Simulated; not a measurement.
# LaP: the effect of functional

LaP:

```
La P
1.0
     0.00000    2.95100    2.95100
     2.95100    0.00000    2.95100
     2.95100    2.95100    0.00000
La P
1 1
Direct
  0.00000 0.00000 0.00000
  0.50000 0.50000 0.50000
```

The cell isn't the ideal one: volume scaled by 0.94.

Alike in all runs:

| Property | Result |
| --- | --- |
| Program | unnamed code |
| Task | single point |
| Potentials or basis | all-electron LAPW, scalar-relativistic |
| Basis error allowed | 0.001 eV/atom |
| k mesh | 8 × 8 × 8 |
| Occupations | fermi-dirac, width 0.05 eV |
| Spin | no spin polarisation |

```tsv
functional	cutoff	pressure (GPa)
LDA	157 eV (chosen from the basis error)	?
PBEsol	158 eV (chosen from the basis error)	3.2
r2SCAN	158 eV (chosen from the basis error)	7.6
```

What does the run with functional LDA give?

Pressure 1.6 GPa.

Wall times with 2 atoms in the input: LDA single point, 2.4 s; PBEsol single point, 2.6 s; r2SCAN single point, 3.8 s. They ran on 2 threads of AMD EPYC 7R43 (Zen 3). This isn't a like-for-like benchmark. The hosts were shared, so the times are rough. The program was a development build.
